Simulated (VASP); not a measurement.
Wanted: the native input for a VASP 6.6.1 run.

- Task: single point
- Functional: PBE
- Potentials or basis: VASP PAW PBE potentials, release 64 (Pd, Li_sv)
- Cutoff: 520 eV
- k mesh: 11 × 11 × 7
- Occupations: fermi-dirac, width 0.05 eV
- Spin: no spin polarisation
- Further INCAR settings: ALGO = Normal; EDIFF = 1e-07; NBANDS = 14

The structure of LiPd lies in POSCAR:

```
LiPd
1.0
    2.7673000000      0.0000000000      0.0000000000
   -1.3836500000      2.3965520999      0.0000000000
    0.0000000000      0.0000000000      4.1306000000
Pd Li
1 1
Direct
    0.3333333333      0.6666666667      0.5000000000
    0.0000000000      0.0000000000      0.0000000000
```

One way to write it, as run:

INCAR

```
SYSTEM = LiPd
  ALGO = Normal
  EDIFF = 1E-7
  ENCUT = 520
  GGA = PE
  ISIF = 2
  ISMEAR = -1
  LASPH = .True.
  LCHARG = .True.
  LELF = .True.
  LREAL = .False.
  LVHAR = .True.
  LWAVE = .False.
  NBANDS = 14
  NELM = 60
  PREC = Accurate
  SIGMA = 0.05
```

KPOINTS

```
k-points
0
Gamma
  11 11 7
  0 0 0
```

Potentials or basis: VASP PAW PBE potentials, release 64 (Pd, Li_sv).

Command:

```sh
$ cat potpaw_PBE.64/Pd/POTCAR potpaw_PBE.64/Li_sv/POTCAR > POTCAR
$ mpirun -np 1 vasp_std > vasp.out
```

Results of the run:

```
Band gap on the k mesh : none (metal or under the smearing width)
```

Wall time 16 s on 1 thread of AMD EPYC 9R45 (Zen 5), on a shared host, peak memory 0.13 GiB.
